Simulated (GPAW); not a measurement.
Set up this calculation in GPAW 26.7.0, as an ASE script.

```
Task                : equation of state
Functional          : PBEsol
Potentials or basis : PAW data sets generated in the run's folder for this functional
Cutoff              : 600 eV
Basis               : pw
k mesh              : 11 × 11 × 11
Occupations         : fermi-dirac, width 0.05 eV
Spin                : collinear spin, ferromagnetic start
Starting moments    : [0.0, 0.0, 4.0] μB
Ranks               : 4
Maxiter             : 150
Eos scales          : [0.94, 0.96, 0.98, 1.0, 1.02, 1.04, 1.06]
```

MnAu2:

```
Au Mn
1.0
    -1.68150    1.68150    4.29600
     1.68150   -1.68150    4.29600
     1.68150    1.68150   -4.29600
Au Mn
2 1
Direct
  0.65000 0.65000 0.00000
  0.35000 0.35000 0.00000
  0.00000 0.00000 0.00000
```

These files were run (other wordings do the same):

run.py

```python
from ase import Atoms
from ase.eos import EquationOfState
from ase.io import Trajectory
from ase.units import GPa
from ase.parallel import parprint
from gpaw import GPAW, PW, setup_paths

setup_paths.insert(0, '.')

atoms = Atoms(['Au', 'Au', 'Mn'],
              cell=[[-1.6815, 1.6815, 4.296],
                    [1.6815, -1.6815, 4.296],
                    [1.6815, 1.6815, -4.296]],
              scaled_positions=[[0.65, 0.65, 0.0],
                                [0.35, 0.35, 0.0],
                                [0.0, 0.0, 0.0]],
              pbc=True)
atoms.set_initial_magnetic_moments([0.0, 0.0, 4.0])

traj = Trajectory('eos.traj', 'w')
volumes, energies = [], []
for x in [0.94, 0.96, 0.98, 1.0, 1.02, 1.04, 1.06]:
    a = atoms.copy()
    a.set_cell(atoms.cell * x**(1 / 3), scale_atoms=True)
    calc = GPAW(mode=PW(600),
                xc='PBEsol',
                kpts={'size': (11, 11, 11), 'gamma': True},
                occupations={'name': 'fermi-dirac', 'width': 0.05},
                nbands=35,
                convergence={'density': 1e-05, 'energy': 1e-05},
                maxiter=150,
                txt=f'eos-{x:.2f}.txt')
    a.calc = calc
    energies.append(a.get_potential_energy(force_consistent=True))
    volumes.append(a.get_volume())
    p = -a.get_stress()[:3].mean() / GPa
    calc.write(f'eos-{x:.2f}.gpw')
    traj.write(a)
    parprint(f'{x:.2f} {volumes[-1]:10.4f} A^3 {energies[-1]:14.6f} eV {p:9.3f} GPa', flush=True)

v0, e0, B = EquationOfState(volumes, energies, eos='birchmurnaghan').fit()
parprint(f'V0 = {v0:.4f} A^3, E0 = {e0:.6f} eV, B0 = {B / GPa:.2f} GPa')
```

Potentials or basis: PAW data sets generated in the run's folder for this functional, pw.

Run with:

```sh
$ gpaw-setup -f PBEsol Au Mn
$ OMP_NUM_THREADS=1 mpirun -n 4 gpaw python run.py
```

It gave:

The equilibrium volume is 16.56 Å³/atom, the bulk modulus at fixed shape and positions is 145 GPa and the pressure derivative of the bulk modulus is 5.6.

Caveat: with these Cu and Au data sets, volumes or pressures lay over 1.5 % or 2 GPa off other programs in two to four cells of ten; the cell was scaled at fixed shape and fractional positions, which overstates the stiffness of a crystal with free parameters, most of all of layers and chains.

It took 14 min on 4 MPI ranks on Arm Neoverse V2 (shared host), peak memory 0.58 GiB a rank.
